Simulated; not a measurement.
# TiH2 (I4/mmm): equation of state

How stiff is TiH2 in PBE, and what volume does it want? The cell is scaled to several volumes.

Program: an electronic-structure code. These are calculated values, not measurements. Logs are shortened: lines on timing, memory, paths and dates and some standing lists are left out, and cuts for length are marked.

### Step 1. The crystal as given

The structure is tetragonal, space group I4/mmm (No. 139). Conventional cell: a = 3.193 Å, b = 3.193 Å, c = 4.267 Å, α = 90.00°, β = 90.00°, γ = 90.00°. Ti (site symmetry 4/mmm) has 8 H at 1.92 Å as nearest neighbours. Around H (site symmetry -4m2) lie 4 Ti at 1.92 Å and 2 H at 2.13 Å.

### Step 2. Single point, PBE, 6.82 Å³/atom (volume scaled by 0.94)

Input file input.yaml:

```yaml
crystal:
  lattice:
    - [-1.5639092226, 1.5639092226, 2.0899469629]
    - [1.5639092226, -1.5639092226, 2.0899469629]
    - [1.5639092226, 1.5639092226, -2.0899469629]
  atoms:
    - { symbol: Ti, position: [0.0, 0.0, 0.0] }
    - { symbol: H, position: [0.25, 0.75, 0.5] }
    - { symbol: H, position: [0.75, 0.25, 0.5] }
hamiltonian:
  xc: pbe
  pseudopotentials: { kind: paw }
kpoints:
  mp_grid: { grid: [12, 12, 12] }
scf:
  occupations: { method: fermi_dirac, width: 0.05 }
output:
  forces: true
  stress: true
  eigenvalues: true
```

Potentials or basis: built-in PAW.

On the command line:

```bash
> dft run input.yaml --threads 2 --pin off --max-ram 5120MiB --backend cpu --events-out ev --progress --plain --runs-dir out
```

The log of the run:

```text
Warning: RAYON_NUM_THREADS=2 ignored (pool sized by the plan → 2); use --threads N
Engine: dft, x86_64-unknown-linux-gnu
Pseudopotentials: kind: paw
Pseudopotential: Ti, paw, valence charge 12, recommended cutoff 420 eV (normal), Ti.paw
Pseudopotential: H, paw, valence charge 1, recommended cutoff 420 eV (normal), H.paw
Functional definition: PBE
  parameter kappa = 0.804
  parameter beta = 0.06672455060314922
  exchange = pbe_x(kappa = kappa, mu = beta*pi^2/3)
  correlation = pbe_c(beta = beta)
Crystal: 3 atoms, lattice volume = 20.446 Å³
Basis set: ecut = 420 eV, 395 PW (Γ), exchange–correlation on 48×48×48 points (8 copies of the dense FFT grid, shifted against one another)
Bands: 11, of which v1, the nominal top of the filled ones, is band 7 counted from 1 (6 counted from 0)
Symmetry: 16 space group operations
Space group: I4/mmm (ITA 139), of the structure as read, at distance tolerance 2.7e-5 Å
k-points: 163 of 1728
Non-local potential: Ti, projectors of the file, l = 0: 3, l = 1: 2, l = 2: 3, l = 3: 1
Non-local potential: H, projectors of the file, l = 0: 2, l = 1: 1
PAW form: soft (Blöchl's): semilocal exchange-correlation on the pseudo side does not see the compensation charge
PAW one-centre angular grid: Ti, 590 points (default); XC on 64 Gauss nodes
PAW one-centre angular grid: H, 110 points (default); XC on 64 Gauss nodes
Initial density: superposition of atomic densities (neutral atoms: chi_scale 0, normalization atom), corrected by the library's trained network
Initial wavefunctions: pseudopotential atomic-orbital guess
Functional: x = pbe(κ = 0.804, μ = 0.2195149727645171), c = pbe(β = 0.06672455060314922)
SCF iter   1: F=—  HF=-2532.869406 eV  |F-HF|=—  |Δ(HF+E_count)|=         —  Δρ=5.77e-3  dr2=2.91e-3  ethr=1.77e-3  ⟨swp⟩=4.3  Hψ=8997  notcnv=0
preconditioner: auto → none  [metal: Δε(μ)=0.034 eV  Ē_g=7.284 eV  σ=0.050 eV  W_gap=0.17  n_scr=8 (ndim 8)  ℏωp=20.1 eV  f_vac=0.000  D(μ)=1.17/eV (n_scr^D=14)  sad-step TF]
SCF iter   2: F=—  HF=-2532.869346 eV  |F-HF|=—  |Δ(HF+E_count)|=   5.96e-5  Δρ=3.38e-3  dr2=1.06e-3  ethr=2.08e-5  ⟨swp⟩=1.0  Hψ=3097  notcnv=0
SCF iter   3: F=—  HF=-2532.869484 eV  |F-HF|=—  |Δ(HF+E_count)|=   1.37e-4  Δρ=5.20e-4  dr2=5.06e-5  ethr=7.60e-6  ⟨swp⟩=2.6  Hψ=2240  notcnv=0
SCF iter   4: F=—  HF=-2532.869474 eV  |F-HF|=—  |Δ(HF+E_count)|=   1.03e-5  Δρ=2.95e-4  dr2=1.57e-5  ethr=3.61e-7  ⟨swp⟩=2.1  Hψ=2894  notcnv=0
SCF iter   5: F=—  HF=-2532.869470 eV  |F-HF|=—  |Δ(HF+E_count)|=   3.54e-6  Δρ=1.19e-4  dr2=2.43e-6  ethr=1.12e-7  ⟨swp⟩=2.0  Hψ=1986  notcnv=0
SCF iter   6: F=—  HF=-2532.869469 eV  |F-HF|=—  |Δ(HF+E_count)|=   6.40e-7  Δρ=2.72e-5  dr2=1.21e-7  ethr=1.74e-8  ⟨swp⟩=2.9  Hψ=2835  notcnv=0
SCF iter   7: F=-2532.869469 eV  HF=-2532.869469 eV  |F-HF|=1.19e-9  |Δ(HF+E_count)|=   3.21e-8  Δρ=2.93e-6  dr2=1.47e-9  ethr=7.14e-10  ⟨swp⟩=4.9  Hψ=7248  notcnv=0
SCF 1 converged in 7 iterations: F = -2532.869469 eV  dr2 = 1.47e-9
SCF converged after 7 iterations
Free energy (F): -2532.869469 eV
Harris-Foulkes:  -2532.869469 eV  (|F-HF|=1.19e-9)
Internal energy: -2532.859282 eV  (E = F + TS)
E sigma→0 (E₀):  -2532.864376 eV
Entropy (-TS):   -0.010188 eV (-3.396 meV/atom)
Fermi energy:    12.825858 eV
--- Per-component energies (eV) ---
  E_band       = -162.341030
  E_kinetic    = 304.792944
  E_local      = -850.187904  (includes V_loc(G=0)·N_el)
  E_nonlocal   = 10.433058
  E_hartree    = 346.840080
  E_xc         = -118.001325
  E_vxc        = -148.714570  (∫ρ·V_xc dr)
  E_paw        = -1048.803547  (= ΣΔE_a)
  E_vpaw       = -172.343711  (= ΣTr[D̂ρ^β])
  E_aug_tail   = -0.002350  (compensation charges beyond the density's cutoff)
  E_ewald      = -1177.930238
  E_smearing   = -0.010188  (= −TS)
  E_closure    = -0.000000  (closes the sum)
  Σ components = -2532.869469   (vs F -2532.869469, Δ=0.00e0)
--- Forces (eV/Å), atoms counted from 1 ---
  atom   1  Ti    -0.00000000    -0.00000000     0.00000000
  atom   2  H      0.00000000     0.00000000     0.00000000
  atom   3  H      0.00000000     0.00000000     0.00000000
  max |Σ_I F_I| component: 1.08e-19 eV/Å
--- Stress (GPa, compression-positive) ---
        8.913521       0.000000       0.000000
        0.000000       8.913521       0.000000
        0.000000       0.000000       7.860150
  P = ⅓ Tr σ = 8.5624 GPa (85.624 kbar)
--- Band table (eV; the first three rows and the last of 163) ---
  k-point 0: bands = ["-44.3112", "-20.3670", "-20.3670", "-20.3428", "1.9837", "12.4550", "12.4550", "12.7571", "13.4161", "14.2012", "14.6453"]
  k-point 1: bands = ["-44.3049", "-20.4012", "-20.3753", "-20.3544", "2.2179", "11.1054", "12.5895", "12.8588", "14.0474", "14.6340", "14.9245"]
  k-point 2: bands = ["-44.2877", "-20.4927", "-20.3979", "-20.3857", "2.8955", "9.6119", "12.9865", "13.1635", "13.4523", "14.7391", "16.8453"]
  k-point 162: bands = ["-44.2031", "-20.8139", "-20.5541", "-20.5541", "6.2593", "8.1073", "9.6697", "15.3869", "15.4541", "15.4541", "20.3104"]
```

It took 1.1 s on 2 threads of Intel Xeon Platinum 8488C (Sapphire Rapids), shared host; peak memory 0.37 GiB.

Results:

- Free energy: -2532.8695 eV
- Pressure: 8.6 GPa
- Band gap on the k mesh: none (metal or under the smearing width)

### Step 3. Single point, PBE, 6.96 Å³/atom (volume scaled by 0.96)

input.yaml: that of step 2 with these lines changed.

```diff
@@ -2,5 +2,5 @@
   lattice:
-    - [-1.5639092226, 1.5639092226, 2.0899469629]
-    - [1.5639092226, -1.5639092226, 2.0899469629]
-    - [1.5639092226, 1.5639092226, -2.0899469629]
+    - [-1.5749230307, 1.5749230307, 2.1046653842]
+    - [1.5749230307, -1.5749230307, 2.1046653842]
+    - [1.5749230307, 1.5749230307, -2.1046653842]
   atoms:
```

Potentials or basis: built-in PAW.

On the command line:

```bash
> dft run input.yaml --threads 2 --pin off --max-ram 5120MiB --backend cpu --events-out ev --progress --plain --runs-dir out
```

It took 1.4 s on 2 threads of Intel Xeon Platinum 8488C (Sapphire Rapids), shared host; peak memory 0.38 GiB.

Results (log left out):

| Property | Result |
| --- | --- |
| Free energy | -2532.8879 eV |
| Pressure | 5.0 GPa |
| Band gap on the k mesh | none (metal or under the smearing width) |

### Step 4. Single point, PBE, 7.11 Å³/atom (volume scaled by 0.98)

input.yaml: that of step 3 with these lines changed.

```diff
@@ -2,5 +2,5 @@
   lattice:
-    - [-1.5749230307, 1.5749230307, 2.1046653842]
-    - [1.5749230307, -1.5749230307, 2.1046653842]
-    - [1.5749230307, 1.5749230307, -2.1046653842]
+    - [-1.585784912, 1.585784912, 2.1191807766]
+    - [1.585784912, -1.585784912, 2.1191807766]
+    - [1.585784912, 1.585784912, -2.1191807766]
   atoms:
@@ -20 +20,5 @@
   eigenvalues: true
+  write_density: true
+  write_potential: true
+  elf: true
+  volumetric_format: npy
```

On the command line:

```bash
> dft run input.yaml --threads 2 --pin off --max-ram 5120MiB --backend cpu --events-out ev --progress --plain --runs-dir out
```

Wall time 1.6 s (2 threads of Intel Xeon Platinum 8488C (Sapphire Rapids), shared host); peak memory 0.39 GiB.

It converged, with:

```
Free energy            : -2532.8972 eV
Pressure               : 1.9 GPa
Band gap on the k mesh : none (metal or under the smearing width)
```

### Step 5. Single point, PBE, 7.25 Å³/atom

Input file input.yaml:

```yaml
crystal:
  lattice:
    - [-1.5965, 1.5965, 2.1335]
    - [1.5965, -1.5965, 2.1335]
    - [1.5965, 1.5965, -2.1335]
  atoms:
    - { symbol: Ti, position: [0.0, 0.0, 0.0] }
    - { symbol: H, position: [0.25, 0.75, 0.5] }
    - { symbol: H, position: [0.75, 0.25, 0.5] }
hamiltonian:
  xc: pbe
  pseudopotentials: { kind: paw }
kpoints:
  mp_grid: { grid: [12, 12, 12] }
scf:
  occupations: { method: fermi_dirac, width: 0.05 }
output:
  forces: true
  stress: true
  eigenvalues: true
```

On the command line:

```bash
> dft run input.yaml --threads 2 --pin off --max-ram 5120MiB --backend cpu --events-out ev --progress --plain --runs-dir out
```

Run time: 1.2 s. Hardware: 2 threads of Intel Xeon Platinum 8488C (Sapphire Rapids), shared host; peak memory 0.39 GiB.

It converged, with:

```yaml
Free_energy: -2532.8983 eV
Pressure: -1.0 GPa
Band_gap_on_the_k_mesh: none (metal or under the smearing width)
```

### Step 6. Single point, PBE, 7.40 Å³/atom (volume scaled by 1.02)

input.yaml: that of step 5 with these lines changed.

```diff
@@ -2,5 +2,5 @@
   lattice:
-    - [-1.5965, 1.5965, 2.1335]
-    - [1.5965, -1.5965, 2.1335]
-    - [1.5965, 1.5965, -2.1335]
+    - [-1.6070731558, 1.6070731558, 2.1476295508]
+    - [1.6070731558, -1.6070731558, 2.1476295508]
+    - [1.6070731558, 1.6070731558, -2.1476295508]
   atoms:
```

Potentials or basis: built-in PAW.

On the command line:

```bash
> dft run input.yaml --threads 2 --pin off --max-ram 5120MiB --backend cpu --events-out ev --progress --plain --runs-dir out
```

It took 1.3 s on 2 threads of Intel Xeon Platinum 8488C (Sapphire Rapids), shared host; peak memory 0.38 GiB.

It converged, with:

```
Free energy            : -2532.8919 eV
Pressure               : -3.6 GPa
Band gap on the k mesh : none (metal or under the smearing width)
```

### Step 7. Single point, PBE, 7.54 Å³/atom (volume scaled by 1.04)

input.yaml: that of step 6 with these lines changed.

```diff
@@ -2,5 +2,5 @@
   lattice:
-    - [-1.6070731558, 1.6070731558, 2.1476295508]
-    - [1.6070731558, -1.6070731558, 2.1476295508]
-    - [1.6070731558, 1.6070731558, -2.1476295508]
+    - [-1.6175089882, 1.6175089882, 2.1615755881]
+    - [1.6175089882, -1.6175089882, 2.1615755881]
+    - [1.6175089882, 1.6175089882, -2.1615755881]
   atoms:
```

On the command line:

```bash
> dft run input.yaml --threads 2 --pin off --max-ram 5120MiB --backend cpu --events-out ev --progress --plain --runs-dir out
```

Run time: 1.3 s. Hardware: 2 threads of Intel Xeon Platinum 8488C (Sapphire Rapids), shared host; peak memory 0.39 GiB.

It converged, with:

* Free energy: -2532.8788 eV
* Pressure: -6.0 GPa
* Band gap on the k mesh: none (metal or under the smearing width)

### Step 8. Single point, PBE, 7.69 Å³/atom (volume scaled by 1.06)

input.yaml: that of step 7 with these lines changed.

```diff
@@ -2,5 +2,5 @@
   lattice:
-    - [-1.6175089882, 1.6175089882, 2.1615755881]
-    - [1.6175089882, -1.6175089882, 2.1615755881]
-    - [1.6175089882, 1.6175089882, -2.1615755881]
+    - [-1.627811871, 1.627811871, 2.1753439566]
+    - [1.627811871, -1.627811871, 2.1753439566]
+    - [1.627811871, 1.627811871, -2.1753439566]
   atoms:
```

Potentials or basis: built-in PAW.

On the command line:

```bash
> dft run input.yaml --threads 2 --pin off --max-ram 5120MiB --backend cpu --events-out ev --progress --plain --runs-dir out
```

The log of the run:

```text
Warning: RAYON_NUM_THREADS=2 ignored (pool sized by the plan → 2); use --threads N
[... 9 set-up lines as earlier in the session ...]
Crystal: 3 atoms, lattice volume = 23.057 Å³
Basis set: ecut = 420 eV, 459 PW (Γ), exchange–correlation on 48×48×48 points (8 copies of the dense FFT grid, shifted against one another)
Bands: 11, of which v1, the nominal top of the filled ones, is band 7 counted from 1 (6 counted from 0)
[... 1 set-up line as earlier in the session ...]
Space group: I4/mmm (ITA 139), of the structure as read, at distance tolerance 2.8e-5 Å
k-points: 163 of 1728
[... 8 set-up lines as earlier in the session ...]
SCF iter   1: F=—  HF=-2532.859428 eV  |F-HF|=—  |Δ(HF+E_count)|=         —  Δρ=4.91e-3  dr2=2.19e-3  ethr=1.77e-3  ⟨swp⟩=4.2  Hψ=8975  notcnv=0
preconditioner: auto → none  [metal: Δε(μ)=0.034 eV  Ē_g=6.585 eV  σ=0.050 eV  W_gap=0.17  n_scr=8 (ndim 8)  ℏωp=18.9 eV  f_vac=0.000  D(μ)=1.42/eV (n_scr^D=14)  sad-step TF]
SCF iter   2: F=—  HF=-2532.859474 eV  |F-HF|=—  |Δ(HF+E_count)|=   4.67e-5  Δρ=2.89e-3  dr2=8.16e-4  ethr=1.56e-5  ⟨swp⟩=1.0  Hψ=3097  notcnv=0
SCF iter   3: F=—  HF=-2532.859652 eV  |F-HF|=—  |Δ(HF+E_count)|=   1.78e-4  Δρ=3.40e-4  dr2=2.45e-5  ethr=5.83e-6  ⟨swp⟩=2.6  Hψ=2237  notcnv=0
SCF iter   4: F=—  HF=-2532.859643 eV  |F-HF|=—  |Δ(HF+E_count)|=   9.21e-6  Δρ=2.91e-4  dr2=1.89e-5  ethr=1.75e-7  ⟨swp⟩=2.0  Hψ=2997  notcnv=0
iter 5 did not close the SCF: its close was put off for the readings that it lacked (scf_convergence_deferred on its scf_iter line)
SCF iter   5: F=-2532.859637 eV  HF=-2532.859637 eV  |F-HF|=3.34e-8  |Δ(HF+E_count)|=   5.54e-6  Δρ=2.23e-5  dr2=4.16e-8  ethr=1.35e-7  ⟨swp⟩=3.0  Hψ=3044  notcnv=0
SCF iter   6: F=-2532.859637 eV  HF=-2532.859637 eV  |F-HF|=6.50e-10  |Δ(HF+E_count)|=   3.81e-8  Δρ=3.94e-6  dr2=1.45e-9  ethr=2.97e-10  ⟨swp⟩=2.0  Hψ=6121  notcnv=0
SCF 1 converged in 6 iterations: F = -2532.859637 eV  dr2 = 1.45e-9
SCF converged after 6 iterations
Free energy (F): -2532.859637 eV
Harris-Foulkes:  -2532.859637 eV  (|F-HF|=6.50e-10)
Internal energy: -2532.847459 eV  (E = F + TS)
E sigma→0 (E₀):  -2532.853548 eV
Entropy (-TS):   -0.012178 eV (-4.059 meV/atom)
Fermi energy:    11.128575 eV
--- Per-component energies (eV) ---
  E_band       = -185.966122
  E_kinetic    = 300.067804
  E_local      = -915.579864  (includes V_loc(G=0)·N_el)
  E_nonlocal   = 10.465026
  E_hartree    = 368.667442
  E_xc         = -116.384346
  E_vxc        = -146.528829  (∫ρ·V_xc dr)
  E_paw        = -1048.392848  (= ΣΔE_a)
  E_vpaw       = -171.722480  (= ΣTr[D̂ρ^β])
  E_aug_tail   = -0.002179  (compensation charges beyond the density's cutoff)
  E_ewald      = -1131.688493
  E_smearing   = -0.012178  (= −TS)
  E_closure    = 0.000000  (closes the sum)
  Σ components = -2532.859637   (vs F -2532.859637, Δ=0.00e0)
--- Forces (eV/Å), atoms counted from 1 ---
  atom   1  Ti    -0.00000000     0.00000000     0.00000000
  atom   2  H      0.00000000     0.00000000     0.00000000
  atom   3  H      0.00000000     0.00000000     0.00000000
  max |Σ_I F_I| component: 4.34e-19 eV/Å
--- Stress (GPa, compression-positive) ---
       -8.243088       0.000000       0.000000
        0.000000      -8.243088       0.000000
        0.000000       0.000000      -7.861267
  P = ⅓ Tr σ = -8.1158 GPa (-81.158 kbar)
--- Band table (eV; the first three rows and the last of 163) ---
  k-point 0: bands = ["-46.2101", "-22.3227", "-22.3227", "-22.3064", "0.9037", "10.8015", "10.8015", "11.0701", "11.5594", "12.2872", "12.6640"]
  k-point 1: bands = ["-46.2064", "-22.3445", "-22.3281", "-22.3141", "1.1116", "9.5493", "10.9155", "11.1564", "12.1627", "12.6556", "12.9390"]
  k-point 2: bands = ["-46.1964", "-22.4030", "-22.3429", "-22.3349", "1.7162", "8.1947", "11.2523", "11.4153", "11.6738", "12.7435", "14.6325"]
  k-point 162: bands = ["-46.1469", "-22.6132", "-22.4470", "-22.4470", "5.1469", "6.4253", "8.3978", "13.2831", "13.3378", "13.3378", "17.8856"]
```

It took 1.4 s on 2 threads of Intel Xeon Platinum 8488C (Sapphire Rapids), shared host; peak memory 0.35 GiB.

What came out:

- Free energy: -2532.8596 eV
- Pressure: -8.1 GPa
- Band gap on the k mesh: none (metal or under the smearing width)

### Step 9. Equation of state, PBE

Potentials or basis: built-in PAW.

This step only gathers the single runs of the series.

What came out:

```yaml
Equilibrium_volume: 7.20 Å³/atom
Bulk_modulus_at_fixed_shape_and_positions: 141 GPa
Pressure_derivative_of_the_bulk_modulus: 4.0
```

Energy against volume, from the lowest point:
| volume (Å³/atom) | energy (meV/atom) |
| --- | --- |
| 6.815 | 9.60 |
| 6.961 | 3.46 |
| 7.106 | 0.37 |
| 7.251 | 0.00 |
| 7.396 | 2.12 |
| 7.541 | 6.48 |
| 7.686 | 12.88 |

Caveat: the cell was scaled at fixed shape and fractional positions, which overstates the stiffness of a crystal with free parameters, most of all of layers and chains.
